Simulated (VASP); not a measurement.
# SiC (Moissanite 3C) (F-43m) in VASP: notebook

One crystal, SiC (Moissanite 3C), is run at these levels: PBE, r2SCAN; tasks: G0W0 quasiparticle levels, equation of state.

All numbers are computed with VASP 6.6.1; they aren't measurements. Logs are shortened: lines on timing, memory, paths and dates and some standing lists are left out, and cuts for length are marked.

**The experiment to reproduce.**

From “Insight into the structural, elastic and electronic properties of a new orthorhombic 6O-SiC polytype”, 2020, pmc:7200658, for a bulk crystal of SiC: band gap 2.4 eV (indirect).

How close the calculation comes is told below.

### 1 The structure

The structure is cubic, space group F-43m (No. 216). The conventional cell has a = 4.358 Å, b = 4.358 Å, c = 4.358 Å, α = 90.00°, β = 90.00°, γ = 90.00°. Around Si (site symmetry -43m) lie 4 C at 1.89 Å. Around C (site symmetry -43m) lie 4 Si at 1.89 Å.

### 2 G0W0 quasiparticle levels, PBE

POSCAR

```
SiC
1.0
    0.0000000000      2.1790000000      2.1790000000
    2.1790000000      0.0000000000      2.1790000000
    2.1790000000      2.1790000000      0.0000000000
Si C
1 1
Direct
    0.0000000000      0.0000000000      0.0000000000
    0.7500000000      0.7500000000      0.7500000000
```

INCAR.step1

```
SYSTEM = SiC
PREC = Accurate ; ENCUT = 500
EDIFF = 1E-8 ; ISMEAR = 0
SIGMA = 0.01 ; LREAL = .False.
LASPH = .True. ; NELM = 60
ALGO = Normal ; LWAVE = .True.
LCHARG = .False. ; GGA = PE
KPAR = 4
```

INCAR.step2

```
SYSTEM = SiC
PREC = Accurate ; ENCUT = 500
EDIFF = 1E-8 ; ISMEAR = 0
SIGMA = 0.01 ; LREAL = .False.
LASPH = .True. ; NELM = 1
ALGO = Exact ; LWAVE = .True.
LCHARG = .False. ; GGA = PE
NBANDS = 136 ; LOPTICS = .True.
ISTART = 1 ; KPAR = 4
```

INCAR.step3

```
SYSTEM = SiC
PREC = Accurate ; ENCUT = 500
EDIFF = 1E-8 ; ISMEAR = 0
SIGMA = 0.01 ; LREAL = .False.
LASPH = .True. ; ALGO = EVGW0
LWAVE = .False. ; LCHARG = .False.
GGA = PE ; NELMGW = 1
NBANDS = 136 ; ENCUTGW = 200
NOMEGA = 50 ; PRECFOCK = Fast
ISTART = 1 ; NBANDSGW = 12
KPAR = 4
```

KPOINTS

```
Automatic mesh
0
Gamma
  6 6 6
  0 0 0
```

Potentials or basis: VASP PAW PBE potentials, release 64 (Si_GW, C_GW).

The run is started by

```sh
$ cat potpaw_PBE.64/Si_GW/POTCAR potpaw_PBE.64/C_GW/POTCAR > POTCAR
$ cp INCAR.step1 INCAR
$ mpirun -np 4 vasp_std > vasp.out
$ cp INCAR.step2 INCAR
$ mpirun -np 4 vasp_std > vasp.out
$ cp INCAR.step3 INCAR
$ mpirun -np 4 vasp_std > vasp.out
```

OUTCAR:

```text
SYSTEM = SiC
   PREC = Accurate
   ENCUT = 500
   EDIFF = 1E-8
   ISMEAR = 0
   LREAL = .False.
   LASPH = .True.
   GGA = PE
   NELMGW = 1
   ENCUTGW = 200
   PRECFOCK = Fast
   ISTART = 1

 ion  position               nearest neighbor table
   1  0.000  0.000  0.000-   2 1.89   2 1.89   2 1.89   2 1.89
   2  0.750  0.750  0.750-   1 1.89   1 1.89   1 1.89   1 1.89

  LATTYP: Found a face centered cubic cell.
 ALAT       =     4.3580000000

  Lattice vectors:

 A1 = (   0.0000000000,   2.1790000000,   2.1790000000)
 A2 = (   2.1790000000,   0.0000000000,   2.1790000000)
 A3 = (   2.1790000000,   2.1790000000,   0.0000000000)

Analysis of symmetry for initial positions (statically):
=====================================================================
 Subroutine PRICEL returns:
 Original cell was already a primitive cell.

 Routine SETGRP: Setting up the symmetry group for a
 face centered cubic supercell.

 Subroutine GETGRP returns: Found 24 space group operations
 (whereof 24 operations were pure point group operations)
 out of a pool of 48 trial point group operations.

The static configuration has the point symmetry T_d .

Analysis of symmetry for dynamics (positions and initial velocities):
=====================================================================
 Subroutine PRICEL returns:
 Original cell was already a primitive cell.

 Routine SETGRP: Setting up the symmetry group for a
 face centered cubic supercell.

 Subroutine GETGRP returns: Found 24 space group operations
 (whereof 24 operations were pure point group operations)
 out of a pool of 48 trial point group operations.

The dynamic configuration has the point symmetry T_d .

 Subroutine INISYM returns: Found 24 space group operations
 (whereof 24 operations are pure point group operations),
 and found     1 'primitive' translations

----------------------------------------------------------------------------------------

                                     Primitive cell

  volume of cell :      20.6920

  direct lattice vectors                    reciprocal lattice vectors
     0.000000000  2.179000000  2.179000000    -0.229463056  0.229463056  0.229463056
     2.179000000  0.000000000  2.179000000     0.229463056 -0.229463056  0.229463056
     2.179000000  2.179000000  0.000000000     0.229463056  0.229463056 -0.229463056

  length of vectors
     3.081571352  3.081571352  3.081571352     0.397441672  0.397441672  0.397441672

  position of ions in fractional coordinates (direct lattice)
     0.000000000  0.000000000  0.000000000
     0.750000000  0.750000000  0.750000000

  ion indices of the primitive-cell ions
   primitive index   ion index
                 1           1
                 2           2

----------------------------------------------------------------------------------------

 KPOINTS: Automatic mesh

Automatic generation of k-mesh.
 Grid dimensions read from file:
 generate k-points for:    6    6    6

 Generating k-lattice:

  Cartesian coordinates                     Fractional coordinates (reciprocal lattice)
    -0.038243843  0.038243843  0.038243843     0.166666667  0.000000000  0.000000000
     0.038243843 -0.038243843  0.038243843     0.000000000  0.166666667  0.000000000
     0.038243843  0.038243843 -0.038243843     0.000000000  0.000000000  0.166666667

  Length of vectors
     0.066240279  0.066240279  0.066240279

  Shift w.r.t. Gamma in fractional coordinates (k-lattice)
     0.000000000  0.000000000  0.000000000

 Subroutine IBZKPT returns following result:
 ===========================================

 Found     16 irreducible k-points:

 Following reciprocal coordinates:
            Coordinates               Weight
  0.000000  0.000000  0.000000      1.000000
  0.166667  0.000000  0.000000      8.000000
  0.333333  0.000000  0.000000      8.000000
  0.500000  0.000000  0.000000      4.000000
  0.166667  0.166667  0.000000      6.000000
  0.333333  0.166667  0.000000     24.000000
[... 8 lines left out ...]
 -0.333333  0.333333  0.166667     24.000000
 -0.333333  0.500000  0.166667     12.000000
   k-points           NKPTS =     16   k-points in BZ     NKDIM =    216   number of bands    NBANDS=    136
   number of dos      NEDOS =    301   number of ions     NIONS =      2
   total plane-waves  NPLWV =  13824
   dimension x,y,z NGX =    24 NGY =   24 NGZ =   24
   dimension x,y,z NGXF=    48 NGYF=   48 NGZF=   48
   ions per type =               1   1
   NGX,Y,Z   is equivalent  to a cutoff of  12.95, 12.95, 12.95 a.u.
   NGXF,Y,Z  is equivalent  to a cutoff of  25.90, 25.90, 25.90 a.u.
 SYSTEM =  SiC
   PREC   = accura    normal or accurate (medium, high low for compatibility)
   ISTART =      1    job   : 0-new  1-cont  2-samecut
   ICHARG =      0    charge: 1-file 2-atom 10-const
   ISPIN  =      1    spin polarized calculation?
   LNONCOLLINEAR =      F non collinear calculations
   LSORBIT =      F    spin-orbit coupling
   LASPH  =      T    aspherical Exc in radial PAW
   ENCUT  =  500.0 eV  36.75 Ry    6.06 a.u.   5.62  5.62  5.62*2*pi/ulx,y,z
   NELM   =     60;   NELMIN=  2; NELMDL=  0     # of ELM steps
   EDIFF  = 0.1E-07   stopping-criterion for ELM
   LREAL  =      F    real-space projection
   EDIFFG = 0.1E-06   stopping-criterion for IOM
   NSW    =      0    number of steps for IOM
   IBRION =     -1    ionic relax: 0-MD 1-quasi-New 2-CG
   NFREE  =      0    steps in history (QN), initial steepest desc. (CG)
   ISIF   =      0    stress and relaxation
   ISYM   =      3    0-nonsym 1-usesym 2-fastsym
   POTIM  = 0.5000    time-step for ionic-motion
   TEBEG  =    0.0;   TEEND  =   0.0 temperature during run
   PSTRESS=    0.0 pullay stress
   NELECT =       8.0000    total number of electrons
   NUPDOWN=      -1.0000    fix difference up-down
   EMIN   =  10.00;   EMAX   =-10.00  energy-range for DOS
   EFERMI =   0.00;   METHOD = LEGACY
   ISMEAR =     0;   SIGMA  =   0.01  broadening in eV -4-tet -1-fermi 0-gaus
   EFERMI_NEDOS =   21; number of points for ismear=-14 and -15
   IALGO  =     38    algorithm
   IMIX   =      4    mixing-type and parameters
     AMIX     =   0.40;   BMIX     =  1.00
     AMIX_MAG =   1.60;   BMIX_MAG =  1.00
  volume/ion in A,a.u.               =      10.35        69.82
  Fermi-wavevector in a.u.,A,eV,Ry     =   1.192626  2.253736 19.352338  1.422357
  Thomas-Fermi vector in A             =   2.328660
   LORBIT       =      0    0 simple, 1 ext, 2 COOP (PROOUT), +10 PAW based schemes
   GGA     = PE    functional components
   LHFCALC =     T    Hartree Fock is set to
   PRECFOCK=fast      Normal, Fast or Accurate (Low or Medium for compatibility)
   ENCUT4O =  -1.0   cutoff for four orbital integrals eV
   NKREDX  =     1    reduce k-point grid by
   NKREDY  =     1    reduce k-point grid by
   NKREDZ  =     1    reduce k-point grid by
   AEXX    =    1.0000 exact exchange contribution
   HFSCREEN=    0.0000 screening length (either q_TF or 0.3 A-1)
   HFSCREENC=   0.0000 screening length for correlation (either q_TF or 0.3 A-1)
   ENCUTFOCK=  -1.0 apply spherical cutoff to Coloumb kernel
   IVDW    =     0    specifies the selected vdW correction
   LEPSILON=     F    determine dielectric tensor
   LRPA    =     F    only Hartree local field effects (RPA)
   LRPAFORCE           =     F    calculate RPA forces
   ENCUTGW             = 200.0    cutoff for response function in eV
   ENCUTGWSOFT         = 160.0    soft cutoff for Coulomb kernel in GW response function in eV
   ENCUTLF             =  -1.0    cutoff for local field effects
   NELMGW              =     1    number of iterations in solving QP/BSE equation
   NELMHF              =     1    number of iterations in the inner HF iteration
   NKREDLFX            =     1    NKREDLFY  =   1   NKREDLFZ  =   1
 non-spin polarized calculation
 Gauss-broadening in eV      SIGMA  =   0.01
  energy-cutoff  :      500.00
  volume of cell :       20.69
 maximum number of plane-waves:       544
 NGX is ok and might be reduce to    24
  NGX = 14; NGY = 14; NGZ = 14
   NGX = 11   NGY = 11   NGZ = 11
 maximum number of plane-waves:       138

 QP shifts <psi_nk| G(iteration)W_0 |psi_nk>: iteration 1
 for sc-GW calculations column KS-energies equals QP-energies in previous step
 and V_xc(KS)=  KS-energies - (<T + V_ion + V_H > + <T+V_H+V_ion>^1  + <V_x>^1)

 k-point   1 :       0.0000    0.0000    0.0000
  band No.  KS-energies  QP-energies   sigma(KS)   V_xc(KS)     V^pw_x(r,r')   Z            occupation Imag(sigma)

      1      -7.6346      -8.8004     -14.3563     -12.7375     -21.6934       0.7201       2.0000       1.3709
      2       7.7756       7.0454     -15.7344     -14.8048     -17.4257       0.7854       2.0000       0.0543
      3       7.7756       7.0454     -15.7344     -14.8048     -17.4257       0.7854       2.0000       0.0543
      4       7.7756       7.0454     -15.7344     -14.8048     -17.4257       0.7854       2.0000       0.0543
      5      14.0031      14.4036     -12.6644     -13.1793      -7.3923       0.7778       0.0000      -0.1101
      6      15.0729      15.5707     -10.9154     -11.5447      -5.7574       0.7910       0.0000      -0.1048
      7      15.0729      15.5707     -10.9154     -11.5447      -5.7574       0.7910       0.0000      -0.1048
      8      15.0729      15.5707     -10.9154     -11.5447      -5.7574       0.7910       0.0000      -0.1048
      9      22.2642      22.8320     -10.7016     -11.4273      -4.5090       0.7824       0.0000      -0.2813
     10      22.2642      22.8320     -10.7016     -11.4273      -4.5090       0.7824       0.0000      -0.2813
     11      24.2332      24.4395      -9.5257      -9.7915      -2.9121       0.7763       0.0000      -0.4370
     12      25.0359      25.2667      -9.9696     -10.2687      -2.9591       0.7720       0.0000      -0.7371

 k-point   2 :       0.1667    0.0000    0.0000
  band No.  KS-energies  QP-energies   sigma(KS)   V_xc(KS)     V^pw_x(r,r')   Z            occupation Imag(sigma)
[... 225 lines left out ...]
      1      -2.4472      -3.4898     -15.8927     -14.4514     -21.9164       0.7234       2.0000       0.6418
      2       0.4814      -0.5231     -14.0257     -12.6633     -18.0519       0.7373       2.0000       0.2648
      3       3.2649       2.2889     -14.1514     -12.8638     -17.0642       0.7580       2.0000       0.1007
      4       3.3887       2.4451     -13.7301     -12.4932     -16.3936       0.7628       2.0000       0.0877
      5      11.7645      12.0610     -11.3436     -11.7151      -6.8985       0.7980       0.0000      -0.0865
      6      14.8606      15.3304     -11.1168     -11.7058      -6.0831       0.7976       0.0000      -0.0988
      7      18.5978      19.0938     -11.3458     -11.9962      -4.9191       0.7627       0.0000      -0.2402
      8      19.9796      20.6150     -12.1253     -12.9566      -5.7158       0.7643       0.0000      -0.2374
      9      21.9417      22.5405     -12.1159     -12.9269      -4.6019       0.7385       0.0000      -0.4383
     10      25.4662      25.9450     -11.1987     -11.8277      -3.7829       0.7613       0.0000      -0.6235
     11      28.9010      29.6567     -12.2313     -13.2296      -4.4952       0.7570       0.0000      -0.8184
     12      31.8560      32.3332     -11.9064     -12.5295      -4.0098       0.7659       0.0000      -1.2018
```

Wall time 72 s (4 MPI ranks of Intel Xeon 6975P-C (Granite Rapids), shared host); peak memory 0.49 GiB.

Results:

```
Band gap on the k mesh, mean-field level : 1.35 eV, indirect (least direct gap 4.54 eV)
Quasiparticle gap                        : 2.24 eV
Least direct quasiparticle gap           : 5.64 eV
```

Caveat: the cutoff is under 1.25 times the usual one of these potentials, so pressure, stress and relaxed cells hold a basis-set (Pulay) error; bands, screening cutoff and mesh are small and nothing is extrapolated, so the quasiparticle values aren't converged.

### 3 Equation of state, r2SCAN, 10.04 Å³/atom

INCAR

```
PREC = Accurate
ENCUT = 900
EDIFF = 1E-8
ISMEAR = 0
SIGMA = 0.05
LREAL = F
LASPH = T
NELM = 100
ALGO = Normal
ISIF = 2
LWAVE = F
LCHARG = F
METAGGA = R2SCAN
LMIXTAU = T
ADDGRID = F
```

KPOINTS

```
Automatic mesh
0
Gamma
  13 13 13
```

POSCAR

```
SiC
1.0
    0.0000000000      2.1569883941      2.1569883941
    2.1569883941      0.0000000000      2.1569883941
    2.1569883941      2.1569883941      0.0000000000
Si C
1 1
Direct
    0.0000000000      0.0000000000      0.0000000000
    0.7500000000      0.7500000000      0.7500000000
```

Potentials or basis: VASP PAW PBE potentials, release 64 (Si, C).

The run is started by

```sh
$ cat potpaw_PBE.64/Si/POTCAR potpaw_PBE.64/C/POTCAR > POTCAR
$ mpirun -np 1 vasp_std > vasp.out
```

OUTCAR:

```text
PREC = Accurate
   ENCUT = 900
   EDIFF = 1E-8
   ISMEAR = 0
   LREAL = F
   LASPH = T
   NELM = 100
   ISIF = 2
   METAGGA = R2SCAN

 ion  position               nearest neighbor table
   1  0.000  0.000  0.000-   2 1.87   2 1.87   2 1.87   2 1.87
   2  0.750  0.750  0.750-   1 1.87   1 1.87   1 1.87   1 1.87

  LATTYP: Found a face centered cubic cell.
 ALAT       =     4.3139767882

  Lattice vectors:

 A1 = (   0.0000000000,   2.1569883941,   2.1569883941)
 A2 = (   2.1569883941,   0.0000000000,   2.1569883941)
 A3 = (   2.1569883941,   2.1569883941,   0.0000000000)

Analysis of symmetry for initial positions (statically):
=====================================================================
 Subroutine PRICEL returns:
 Original cell was already a primitive cell.

 Routine SETGRP: Setting up the symmetry group for a
 face centered cubic supercell.

 Subroutine GETGRP returns: Found 24 space group operations
 (whereof 24 operations were pure point group operations)
 out of a pool of 48 trial point group operations.

The static configuration has the point symmetry T_d .

[... 165 lines left out ...]
 cond. band min:      10.1061731674   @ k =   0.4615   0.4615   0.0000
 fundamental gap:      1.7837800461
 Fermi energy:         8.5220946290

 k-point     1 :       0.0000    0.0000    0.0000
  band No.  band energies     occupation
      1      -8.0982      2.00000
      2       8.3224      2.00000
      3       8.3224      2.00000
      4       8.3224      2.00000
      5      15.5435      0.00000
      6      16.4058      0.00000
      7      16.4058      0.00000
      8      16.4058      0.00000
[... 243 lines left out ...]
 k-point    24 :       0.4615    0.1538    0.0000
  band No.  band energies     occupation
      1      -4.6044      2.00000
      2       0.5739      2.00000
      3       5.8175      2.00000
      4       6.4941      2.00000
      5      13.9055      0.00000
      6      16.9253      0.00000
      7      17.9589      0.00000
      8      19.6791      0.00000

 [... further k-points ...]

------------------------ aborting loop because EDIFF is reached ----------------------------------------

  FORCE on cell =-STRESS in cart. coord.  units (eV):
  Direction    XX          YY          ZZ          XY          YZ          ZX
  --------------------------------------------------------------------------------------
  -------------------------------------------------------------------------------------
  Total        0.8513197      0.8513197      0.8513197      0.0000000     -0.0000000      0.0000000
  in kB       67.9563203     67.9563203     67.9563203      0.0000000     -0.0000000      0.0000000
  external PRESSURE =      67.9563203 kB  Pullay stress =       0.0000000 kB

 VOLUME and BASIS-vectors are now :
 -----------------------------------------------------------------------------
  energy-cutoff  :      900.00
  volume of cell :       20.07
      direct lattice vectors                 reciprocal lattice vectors
     0.000000000  2.156988394  2.156988394    -0.231804678  0.231804678  0.231804678
     2.156988394  0.000000000  2.156988394     0.231804678 -0.231804678  0.231804678
     2.156988394  2.156988394  0.000000000     0.231804678  0.231804678 -0.231804678

 POSITION                                       TOTAL-FORCE (eV/Angst)
 -----------------------------------------------------------------------------------
      0.00000      0.00000      0.00000        -0.000000     -0.000000      0.000000
      3.23548      3.23548      3.23548         0.000000      0.000000     -0.000000
 -----------------------------------------------------------------------------------
    total drift:                               -0.000000     -0.000000     -0.000000

  FREE ENERGIE OF THE ION-ELECTRON SYSTEM (eV)
  ---------------------------------------------------
  free  energy   TOTEN  =       -19.3240990164 eV

  energy  without entropy=      -19.3240990164  energy(sigma->0) =      -19.32409902
```

OSZICAR:

```text
N       E                     dE             d eps       ncg     rms          rms(c)
DAV:   1     0.105578980340E+02    0.10558E+02   -0.58080E+03  1360   0.139E+03
DAV:   2    -0.217941676229E+02   -0.32352E+02   -0.30858E+02  1944   0.140E+02
[... 12 lines left out ...]
DAV:  15    -0.193240977137E+02   -0.44149E-07   -0.29006E-06  2016   0.230E-02    0.583E-03
DAV:  16    -0.193240989949E+02   -0.12812E-05   -0.68811E-07  1552   0.939E-03    0.258E-03
DAV:  17    -0.193240991106E+02   -0.11565E-06   -0.92357E-07  1560   0.790E-03    0.398E-03
DAV:  18    -0.193240989790E+02    0.13156E-06   -0.12528E-07  1456   0.349E-03    0.720E-04
DAV:  19    -0.193240990069E+02   -0.27915E-07   -0.11357E-08  1104   0.143E-03    0.420E-04
DAV:  20    -0.193240990164E+02   -0.94840E-08   -0.22719E-09   736   0.591E-04
   1 F= -.19324099E+02 E0= -.19324099E+02  d E =-.456562E-11
```

stdout:

```text
POSCAR found type information on POSCAR SiC
 POSCAR found :  2 types and       2 ions
 scaLAPACK will be used
 -----------------------------------------------------------------------------
|                                                                             |
|                                                                             |
|     You enforced a specific xc type in the INCAR file but a different       |
|     I HOPE YOU KNOW WHAT YOU ARE DOING!                                     |
|                                                                             |
 -----------------------------------------------------------------------------

 LDA part: xc-table for (None), standard interpolation
 POSCAR, INCAR and KPOINTS ok, starting setup
 FFT: planning ... GRIDC
 FFT: planning ... GRID_SOFT
 FFT: planning ... GRID
 WAVECAR not read
 entering main loop
```

It took 90 s on 1 thread of Intel Xeon 6975P-C (Granite Rapids), shared host; peak memory 0.18 GiB.

What came out:

```
Free energy            : -19.3241 eV
Pressure               : 6.8 GPa
Band gap on the k mesh : 1.78 eV, indirect (least direct gap 5.14 eV)
```

Caveat: the PAW data sets were made with another functional, which shifts forces and pressure a little; an odd mesh through Γ misses points on the zone boundary, where band edges often lie.

### 4 Equation of state, r2SCAN, 10.66 Å³/atom

INCAR is that of step 3.

KPOINTS is that of step 3.

POSCAR

```
SiC
1.0
    0.0000000000      2.2005756606      2.2005756606
    2.2005756606      0.0000000000      2.2005756606
    2.2005756606      2.2005756606      0.0000000000
Si C
1 1
Direct
    0.0000000000      0.0000000000      0.0000000000
    0.7500000000      0.7500000000      0.7500000000
```

The run is started by

```sh
$ cat potpaw_PBE.64/Si/POTCAR potpaw_PBE.64/C/POTCAR > POTCAR
$ mpirun -np 1 vasp_std > vasp.out
```

Run time: 82 s. Hardware: 1 thread of Intel Xeon 6975P-C (Granite Rapids), shared host; peak memory 0.19 GiB.

Results (log left out):

| Quantity | Value |
| --- | --- |
| Free energy | -19.3217 eV |
| Pressure | -6.8 GPa |
| Band gap on the k mesh | 1.82 eV, indirect (least direct gap 5.06 eV) |

Caveat: the PAW data sets were made with another functional, which shifts forces and pressure a little; an odd mesh through Γ misses points on the zone boundary, where band edges often lie.

(Part 1 of 8 ends here.)
